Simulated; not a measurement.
## Na2CdH4S2O10: do the settings matter for the field gradients?

This input was run with an electronic-structure code:

```yaml
crystal:
  lattice:
    - [5.908, 0.0, 0.0]
    - [0.0, 13.033, 0.0]
    - [-1.5372749065, 0.0, 5.3505396795]
  atoms:
    - { symbol: Na, position: [0.5839227432, 0.1162960843, 0.265452243] }
    - { symbol: Na, position: [0.4160772568, 0.6162960843, 0.234547757] }
    - { symbol: Na, position: [0.4160772568, 0.8837039157, 0.734547757] }
    - { symbol: Na, position: [0.5839227432, 0.3837039157, 0.765452243] }
    - { symbol: Cd, position: [0.0, 0.0, 0.0] }
    - { symbol: Cd, position: [0.0, 0.5, 0.5] }
    - { symbol: H, position: [0.6777144536, 0.1632461094, 0.8251859775] }
    - { symbol: H, position: [0.3222855464, 0.6632461094, 0.6748140225] }
    - { symbol: H, position: [0.3222855464, 0.8367538906, 0.1748140225] }
    - { symbol: H, position: [0.6777144536, 0.3367538906, 0.3251859775] }
    - { symbol: H, position: [0.9079203813, 0.2123648531, 0.0084311532] }
    - { symbol: H, position: [0.0920796187, 0.7123648531, 0.4915688468] }
    - { symbol: H, position: [0.0920796187, 0.7876351469, 0.9915688468] }
    - { symbol: H, position: [0.9079203813, 0.2876351469, 0.5084311532] }
    - { symbol: S, position: [0.2426749285, 0.11882953, 0.5846277093] }
    - { symbol: S, position: [0.7573250715, 0.61882953, 0.9153722907] }
    - { symbol: S, position: [0.7573250715, 0.88117047, 0.4153722907] }
    - { symbol: S, position: [0.2426749285, 0.38117047, 0.0846277093] }
    - { symbol: O, position: [0.2503543805, 0.0409402135, 0.3865019306] }
    - { symbol: O, position: [0.7496456195, 0.5409402135, 0.1134980694] }
    - { symbol: O, position: [0.7496456195, 0.9590597865, 0.6134980694] }
    - { symbol: O, position: [0.2503543805, 0.4590597865, 0.8865019306] }
    - { symbol: O, position: [0.2938287517, 0.0624975996, 0.830927341] }
    - { symbol: O, position: [0.7061712483, 0.5624975996, 0.669072659] }
    - { symbol: O, position: [0.7061712483, 0.9375024004, 0.169072659] }
    - { symbol: O, position: [0.2938287517, 0.4375024004, 0.330927341] }
    - { symbol: O, position: [0.0089162021, 0.1683985164, 0.5267992212] }
    - { symbol: O, position: [0.9910837979, 0.6683985164, 0.9732007788] }
    - { symbol: O, position: [0.9910837979, 0.8316014836, 0.4732007788] }
    - { symbol: O, position: [0.0089162021, 0.3316014836, 0.0267992212] }
    - { symbol: O, position: [0.8043904068, 0.1506474968, 0.9831025927] }
    - { symbol: O, position: [0.1956095932, 0.6506474968, 0.5168974073] }
    - { symbol: O, position: [0.1956095932, 0.8493525032, 0.0168974073] }
    - { symbol: O, position: [0.8043904068, 0.3493525032, 0.4831025927] }
    - { symbol: O, position: [0.4359319983, 0.1943491737, 0.5967675716] }
    - { symbol: O, position: [0.5640680017, 0.6943491737, 0.9032324284] }
    - { symbol: O, position: [0.5640680017, 0.8056508263, 0.4032324284] }
    - { symbol: O, position: [0.4359319983, 0.3056508263, 0.0967675716] }
kpoints:
  mp_grid: { grid: [4, 2, 4] }
scf:
  occupations: { method: fermi_dirac, width: 0.02 }
hamiltonian:
  xc: pbe
  pseudopotentials: { kind: paw }
output:
  forces: true
  stress: true
  populations: true
  efg:
    quadrupole_moments_barn: { Na: 0.104, H: 0.00285783, S: -0.0694, O: -0.02558 }
    contact_densities: true
basis:
  ecutwfc: "550 eV"
accuracy: high
```

```sh
dft run input.yaml --threads 4 --pin off --max-ram 8192MiB --backend cpu --events-out ev --progress --plain --runs-dir out
```

It converged. Of its output the block on the nuclei alone is shown, without the SCF iterations, energies, forces and stress (one atom of each set):

```
--- PAW observables at the nuclei: V_zz in 10²¹ V/m², potentials from the cell's mean, atoms counted from 1 ---
  atom   1  Na V_zz =    -1.085354   η = 0.2835   by run symmetry: allowed   C_q = -2.7293 MHz
            electrostatic potential = -977.720881 V   contact ρ = 5903.933488 e/Å³
  atom   5  Cd V_zz =    -4.848839   η = 0.2641   by run symmetry: allowed
            electrostatic potential = -7701.742400 V   contact ρ = 1035842.480375 e/Å³
  atom   7  H  V_zz =    +2.888383   η = 0.1463   by run symmetry: allowed   C_q = +0.1996 MHz
            electrostatic potential = -36.987043 V   contact ρ = 2.786573 e/Å³
  atom  11  H  V_zz =    +2.943422   η = 0.1325   by run symmetry: allowed   C_q = +0.2034 MHz
            electrostatic potential = -36.977954 V   contact ρ = 2.775198 e/Å³
  atom  15  S  V_zz =    -1.010354   η = 0.4390   by run symmetry: allowed   C_q = +1.6955 MHz
            electrostatic potential = -1623.982054 V   contact ρ = 19755.269079 e/Å³
  atom  19  O  V_zz =   +14.198665   η = 0.1236   by run symmetry: allowed   C_q = -8.7822 MHz
            electrostatic potential = -619.354671 V   contact ρ = 2157.671737 e/Å³
  atom  23  O  V_zz =   +13.895487   η = 0.1652   by run symmetry: allowed   C_q = -8.5947 MHz
            electrostatic potential = -619.290551 V   contact ρ = 2157.821444 e/Å³
  atom  27  O  V_zz =   +13.763388   η = 0.1191   by run symmetry: allowed   C_q = -8.5130 MHz
            electrostatic potential = -619.529525 V   contact ρ = 2157.921159 e/Å³
  atom  31  O  V_zz =   -11.784509   η = 0.7216   by run symmetry: allowed   C_q = +7.2890 MHz
            electrostatic potential = -618.677759 V   contact ρ = 2154.343176 e/Å³
  atom  35  O  V_zz =   +13.681059   η = 0.1191   by run symmetry: allowed   C_q = -8.4620 MHz
            electrostatic potential = -619.499035 V   contact ρ = 2158.105163 e/Å³
```

(1) Can these gradients be trusted, and how do they compare with a run on standard settings?

Answers

(1) They agree with the standard run. Against the standard input the change is `basis.ecutwfc`: not typed → 550 eV; `accuracy`: not typed → high. A site carries the number of its first atom; V_zz in 10²¹ V/m².

```
site  atom  V_zz standard  η standard  V_zz here  η here
  Na     1          -1.09        0.28      -1.09    0.28
  Cd     5          -4.87        0.26      -4.85    0.26
  H7     7           2.92        0.14       2.89    0.15
 H11    11           2.98        0.13       2.94    0.13
   S    15          -1.01        0.44      -1.01    0.44
 O19    19          14.18        0.12      14.20    0.12
 O23    23          13.88        0.17      13.90    0.17
 O27    27          13.75        0.12      13.76    0.12
 O31    31         -11.78        0.72     -11.78    0.72
 O35    35          13.66        0.12      13.68    0.12
```

The largest change of V_zz is on H11, from 2.98 to 2.94. In per cent, |V_zz| changes by 0 on Na, 0 on Cd, -1 on H, 0 on S, 0 on O (all sites that start above 0.5).

On the reference run: Without spin–orbit coupling (the program notes it for Cd) the gradients can shift by some per cent, and by up to a factor of two, as the program warns. The lattice is static: at room temperature water may turn and average the couplings of its hydrogen. The entry's hydrogen positions were far off; the other atoms hardly move on relaxation.

Run times: of two timed runs behind this (inputs of 38 atoms), the shorter needed 80 s of wall time and the longer 2.7 min, on 4 threads of Arm Neoverse V1. The hosts were shared, and the program was a development build.
